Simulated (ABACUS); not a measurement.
TiSe2: equation of state with PBEsol

Crystal: TiSe2.

```
CELL_PARAMETERS angstrom
3.53600 0.00000 0.00000
-1.76800 3.06227 0.00000
0.00000 0.00000 6.00400
ATOMIC_POSITIONS crystal
Se 0.66667 0.33333 0.74480
Se 0.33333 0.66667 0.25520
Ti 0.00000 0.00000 0.00000
```

| Property | Result |
| --- | --- |
| Program | ABACUS 3.10.1 |
| Task | equation of state |
| Functional | PBEsol |
| Potentials or basis | PseudoDojo NC SR 0.4 PBEsol stringent |
| Cutoff | 1429 eV |
| Density cutoff | 5714 eV |
| Basis | plane waves |
| k mesh | 7 × 7 × 4 |
| Occupations | fermi-dirac, width 0.05 eV |
| Spin | no spin polarisation |

- Equilibrium volume: 21.07 Å³/atom
- Bulk modulus at fixed shape and positions: 87 GPa
- Pressure derivative of the bulk modulus: 4.1 (rough: it moves with the points fitted)

Energy against volume, from the lowest point:
```tsv
volume (Å³/atom)	energy (meV/atom)
20.371	6.26
21.237	0.00
22.104	12.44
22.971	40.06
```

All runs of the series together: 99 s on 4 threads of Intel(R) Xeon(R) 6975P-C (Granite Rapids), with other jobs on the host.

Caveat: the cell was scaled at fixed shape and fractional positions, which overstates the stiffness of a crystal with free parameters, most of all of layers and chains; this functional lacks dispersion, which binds the layers, so the pressure and a relaxed spacing across them are unreliable.
